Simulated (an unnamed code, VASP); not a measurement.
GaAgS2: VASP beside the unnamed code

INCAR

```
PREC = Accurate
ENCUT = 520
EDIFF = 1E-7
ISMEAR = -1
SIGMA = 0.05
LREAL = False
LASPH = True
NELM = 100
ALGO = Normal
ISIF = 2
LWAVE = False
LCHARG = False
GGA = PE
NBANDS = 46
```

File KPOINTS:

```
regular mesh
0
Gamma
  5 5 5
```

The input POSCAR:

```
GaAgS2
1.0
    3.9834345701     -3.9840801712      0.0000000000
    3.9834345701      3.9840801712      0.0000000000
   -3.9763612481      0.0000000000      5.0911355679
Ag Ga S
2 2 4
Direct
    0.1181659700      0.8722514400      0.5060386900
    0.8722514400      0.1181659700      0.0060386900
    0.6187343100      0.3692767100      0.5062666500
    0.3692767100      0.6187343100      0.0062666500
    0.7039799700      0.9945745200      0.2548551900
    0.4960802500      0.2829368300      0.7578384600
    0.9945745200      0.7039799700      0.7548551900
    0.2829368300      0.4960802500      0.2578384600
```

input.yaml

```yaml
crystal:
  lattice:
    - [3.9834345701, -3.9840801712, 0.0]
    - [3.9834345701, 3.9840801712, 0.0]
    - [-3.9763612481, 0.0, 5.0911355679]
  atoms:
    - { symbol: Ag, position: [0.11816597, 0.87225144, 0.50603869] }
    - { symbol: Ag, position: [0.87225144, 0.11816597, 0.00603869] }
    - { symbol: Ga, position: [0.61873431, 0.36927671, 0.50626665] }
    - { symbol: Ga, position: [0.36927671, 0.61873431, 0.00626665] }
    - { symbol: S, position: [0.70397997, 0.99457452, 0.25485519] }
    - { symbol: S, position: [0.49608025, 0.28293683, 0.75783846] }
    - { symbol: S, position: [0.99457452, 0.70397997, 0.75485519] }
    - { symbol: S, position: [0.28293683, 0.49608025, 0.25783846] }
hamiltonian:
  xc: pbe
  pseudopotentials: { kind: paw }
kpoints:
  mp_grid: { grid: [5, 5, 5] }
scf:
  occupations: { method: fermi_dirac, width: 0.05 }
output:
  forces: true
  stress: true
  eigenvalues: true
  write_density: true
  write_potential: true
  elf: true
  volumetric_format: npy
```

Change from the starting cell: volume scaled by 0.94.

Alike in both runs: task single point; functional PBE; k mesh 5 × 5 × 5; occupations fermi-dirac, width 0.05 eV; no spin polarisation.

|  | VASP | unnamed code |
| --- | --- | --- |
| version | VASP 6.6.1 | unnamed code |
| potentials or method | VASP PAW PBE potentials, release 64 (Ag, Ga_d, S) | unnamed-code PAW |
| plane-wave cutoff (eV) | 520 | 420 |
| valence electrons in the cell | 72 | 88 |

```tsv
	VASP	unnamed code	unnamed code less VASP
gap on the k mesh at the Fermi level (eV)	1.34	1.33	-0.012
least direct gap on the mesh (eV)	1.34	1.33	-0.012
pressure (GPa)	7.2	7.3	+0.12
largest component of the traceless stress (GPa)	0.13	0.13	-0.004
rms of the force components (eV/Å)	0.163	0.166	+0.0037
```

Atom by atom the forces differ by 0.004 eV/Å (rms over components). The two sets of potentials don't hold the same shells in valence.

Caveats: odd divisions of the mesh miss points on the zone boundary, where band edges often lie, so the gap on the mesh can be too wide (unnamed code).

Time and hardware:

|  | VASP | unnamed code |
| --- | --- | --- |
| wall time | not given | 18 s |
| run on | 1 core | 4 threads |
| processor | Intel Xeon Platinum 8488C (Sapphire Rapids) | AMD EPYC 7R43 (Zen 3) |
| launch command | `mpirun -np 1 vasp_std > vasp.out` | `dft run input.yaml --threads 4 --pin off --max-ram 10240MiB --backend cpu --events-out ev --progress --plain --runs-dir out` |

Each run was timed once on a shared host, so it is rough. A run may also have computed things that aren't shown. The unnamed code was a development build. These times show the scale of the cost.
